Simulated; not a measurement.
The system is HfTe2.

```
CELL_PARAMETERS angstrom
3.99240 0.00000 0.00000
-1.99620 3.45752 0.00000
0.00000 0.00000 7.03236
ATOMIC_POSITIONS crystal
Hf 0.00000 0.00000 0.00000
Te 0.66667 0.33333 0.75270
Te 0.33333 0.66667 0.24730
```

The cell is a database's computed one.

A run of the program on this cell left the log below. Logs are shortened: lines on timing, memory, paths and dates and some standing lists are left out, and cuts for length are marked.

```text
Warning: RAYON_NUM_THREADS=2 ignored (pool sized by the plan → 2); use --threads N
LAPW: plane waves up to 7.709 Å⁻¹, error target 2.0e-3 eV per atom; small_component_spin mean_spin; Te in spheres of 1.407 Å, 24 of its electrons in bands, Dirac shells []; Hf in spheres of 1.480 Å, 36 of its electrons in bands, Dirac shells [] (how accurate: hamiltonian.pseudopotentials.lapw.basis_error, Limitations)
Engine: dft, x86_64-unknown-linux-gnu
Pseudopotentials: kind: all_electron
Pseudopotential: Hf, LAPW, valence charge 36, lapw/all_electron/scalar/gaussian/Hf, Koelling and Harmon's equation, gaussian nucleus
Pseudopotential: Te, LAPW, valence charge 24, lapw/all_electron/scalar/gaussian/Te, Koelling and Harmon's equation, gaussian nucleus
Functional definition: SPW92
  exchange = slater_x
  correlation = pw_c
Crystal: 3 atoms, lattice volume = 97.073 Å³
Basis set: ecut = 226.43697598076568 eV, 725 PW (Γ), exchange–correlation at level 2
Bands: 51, of which v1, the nominal top of the filled ones, is band 42 counted from 1 (41 counted from 0)
Symmetry: 12 space group operations
Space group: P-3m1 (ITA 164), of the structure as read, at distance tolerance 4.6e-5 Å
k-points: 35 of 256
[... 26 lines left out ...]
--- Per-component energies (eV) ---
  E_band       = -4300.852988
  E_kinetic    = 846168.654831
  E_xc         = -17441.726936
  E_electrostatic = -1608198.687455  (all electrons and nuclei)
  E_smearing   = -0.006350  (= −TS)
  E_closure    = 0.000000  (closes the sum)
  E_atoms      = -779453.731572  (free atoms, spherical and without spin; not in F)
  Σ components = -779471.765909   (vs F -779471.765909, Δ=0.00e0)
  Basis errors (estimates in eV, not in F): energy 7.9e-4 per atom: plane waves 7.2e-4 (4.2e-4 summed), levels above the bands 1.7e-67, relativity 1.2e-8, radial functions 7.5e-5, core shells 9.6e-7; eigenvalues (radial functions only) 1.9e-6; not estimated: angular momenta, meshes, grids; target (lapw.basis_error) 2.0e-3; muffin-tin radii Te 1.407 Å, Hf 1.480 Å
--- Forces (eV/Å), atoms counted from 1 ---
  atom   1  Hf    -0.00000000     0.00000000     0.00000000
  atom   2  Te    -0.00000000     0.00000000     0.21247199
  atom   3  Te     0.00000000    -0.00000000    -0.21247199
  max |Σ_I F_I| component: 2.31e-18 eV/Å
--- Stress (GPa, compression-positive) ---
       -4.036922      -0.000000       0.000000
       -0.000000      -4.036922      -0.000000
        0.000000      -0.000000      -2.924726
  P = ⅓ Tr σ = -3.6662 GPa (-36.662 kbar)
--- Band table (eV; the first three rows and the last of 35) ---
  k-point 0: bands = ["-190.6987", "-190.6987", "-190.6917", "-190.6675", "-190.6675", "-147.0840", "-147.0840", "-97.3084", "-97.3084", "-97.3084", "-97.3084", "-97.2930", "-97.2930", "-51.5665", "-24.9231", "-24.9231", "-24.9194", "-24.9194", "-24.9026", "-24.9026", "-24.9014", "-24.9014", "-24.8937", "-24.8928", "-20.1801", "-20.1709", "-20.1709", "-1.6198", "-1.5999", "-1.5966", "-1.5850", "-1.5850", "-1.5792", "-1.5792", "-0.7717", "0.5074", "6.3945", "9.1563", "9.1563", "11.1409", "11.6635", "11.6635", "12.1331", "12.1620", "12.1620", "15.2639", "15.3060", "15.3060", "15.7149", "18.6741", "18.6741"]
  k-point 1: bands = ["-190.6987", "-190.6987", "-190.6917", "-190.6675", "-190.6675", "-147.0840", "-147.0840", "-97.3084", "-97.3084", "-97.3084", "-97.3084", "-97.2930", "-97.2930", "-51.5665", "-24.9234", "-24.9234", "-24.9192", "-24.9192", "-24.9025", "-24.9025", "-24.9015", "-24.9015", "-24.8936", "-24.8929", "-20.1801", "-20.1709", "-20.1709", "-1.6200", "-1.6003", "-1.5966", "-1.5850", "-1.5850", "-1.5792", "-1.5792", "-0.6905", "0.3640", "6.7965", "9.1734", "9.1734", "10.0927", "11.5964", "11.5964", "12.1554", "12.1554", "12.4803", "15.4609", "15.4609", "15.7906", "16.1668", "18.6907", "18.6907"]
  k-point 2: bands = ["-190.6987", "-190.6987", "-190.6917", "-190.6675", "-190.6675", "-147.0840", "-147.0840", "-97.3084", "-97.3084", "-97.3084", "-97.3084", "-97.2930", "-97.2930", "-51.5665", "-24.9236", "-24.9236", "-24.9191", "-24.9191", "-24.9025", "-24.9025", "-24.9016", "-24.9016", "-24.8933", "-24.8932", "-20.1801", "-20.1709", "-20.1709", "-1.6202", "-1.6006", "-1.5966", "-1.5850", "-1.5850", "-1.5792", "-1.5792", "-0.5848", "0.1991", "7.4052", "9.1245", "9.1910", "9.1910", "11.5315", "11.5315", "12.1485", "12.1485", "12.5970", "15.6262", "15.6262", "15.9403", "17.2433", "18.6644", "18.6644"]
  k-point 34: bands = ["-190.6987", "-190.6987", "-190.6917", "-190.6675", "-190.6675", "-147.0840", "-147.0840", "-97.3084", "-97.3084", "-97.3084", "-97.3084", "-97.2930", "-97.2930", "-51.5650", "-24.9231", "-24.9196", "-24.9184", "-24.9174", "-24.9030", "-24.9030", "-24.9019", "-24.9013", "-24.8906", "-24.8904", "-20.2264", "-20.2072", "-20.1573", "-1.6108", "-1.6063", "-1.5892", "-1.5875", "-1.5863", "-1.5824", "-1.5794", "0.7169", "0.8222", "6.9019", "7.5741", "7.9979", "8.6878", "9.2592", "9.5046", "12.4538", "13.1954", "13.3200", "15.0396", "15.9338", "16.6969", "16.8219", "17.8649", "18.2388"]
```

Task: What input gives this log?

Result: Band structure with LDA, no spin polarisation. The files as run (others can give the same):

input.yaml
```yaml
crystal:
  lattice:
    - [3.9924001523, 0.0, 0.0]
    - [-1.9962000762, 3.457519954, 0.0]
    - [0.0, 0.0, 7.03236271]
  atoms:
    - { symbol: Hf, position: [0.0, 0.0, 0.0] }
    - { symbol: Te, position: [0.6666666667, 0.3333333333, 0.75269935] }
    - { symbol: Te, position: [0.3333333333, 0.6666666667, 0.24730065] }
kpoints:
  mp_grid: { grid: [8, 8, 4] }
  band_path:
    path:
      - [0.0, 0.0, 0.0]
      - [0.5, 0.0, 0.0]
      - [0.3333333333, 0.3333333333, 0.0]
      - [0.0, 0.0, 0.0]
      - [0.0, 0.0, 0.5]
      - [0.5, 0.0, 0.5]
      - [0.3333333333, 0.3333333333, 0.5]
      - [0.0, 0.0, 0.5]
    npoints: 6
scf:
  occupations: { method: fermi_dirac, width: 0.05 }
hamiltonian:
  xc: lda
  pseudopotentials: { kind: all_electron, lapw: { basis_error: 0.002 } }
output:
  forces: true
  stress: true
  eigenvalues: true
```

Potentials or basis: all-electron LAPW, scalar-relativistic.
Launch:
```console
$ dft run input.yaml --threads 2 --pin off --max-ram 8192MiB --backend cpu --events-out ev --progress --plain --runs-dir out
```

Caveat: spin-orbit coupling is left out, which moves the levels of the heavy elements.

Run time: the LDA band structure behind this (3 atoms in its input) took 15 s of wall time on 2 threads of AMD EPYC 7R43 (Zen 3), with a peak memory of 0.5 GiB. The host was shared, so the time is rough. The program was a development build.
